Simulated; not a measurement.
## TaRu under strain

These are results of an electronic-structure code, DFT r2SCAN, scalar-relativistic, plane waves, PAW, not measurements. Settings: 500 eV cutoff, 16×16×16 k-mesh, Gaussian smearing of 0.10 eV, no spin polarisation.

Reference structure (relaxed):

```xyz
2
Lattice="3.1549 0.0000 0.0000 0.0000 3.1549 0.0000 0.0000 0.0000 3.1549" Properties=species:S:1:pos:R:3 pbc="T T T"
Ta    1.5774    1.5774    1.5774
Ru    0.0000    0.0000    0.0000
```

Deformation: biaxial strain in the a-b plane, with the length and tilt of c and the atoms relaxed, all within the symmetry that the strain leaves. Energies are extrapolated to zero smearing.

Spin–orbit coupling is left out, which can shift energies with elements as heavy as these.

```
strain (%)  ΔE (meV/atom) a (Å) b (Å) c (Å)
      -6.0          -12.2  2.966  2.966  3.490
      -4.0          -37.1  3.029  3.029  3.413
      -2.0          -29.1  3.092  3.092  3.333
      +0.0            0.0  3.155  3.155  3.155
      +2.0           -9.2  3.218  3.218  3.038
      +4.0            7.8  3.281  3.281  2.985
      +6.0           52.5  3.344  3.344  2.936
```

(1) Is the energy a smooth function of strain over this range?

## Answers

(1) No: a cubic fit misses a point by 19.0 meV/atom, so the structure or its electronic state changes along the series.

Cost: 7 runs of about 9.8 core-minutes in all, on Intel Xeon 6975P-C (Granite Rapids) (shared hosts).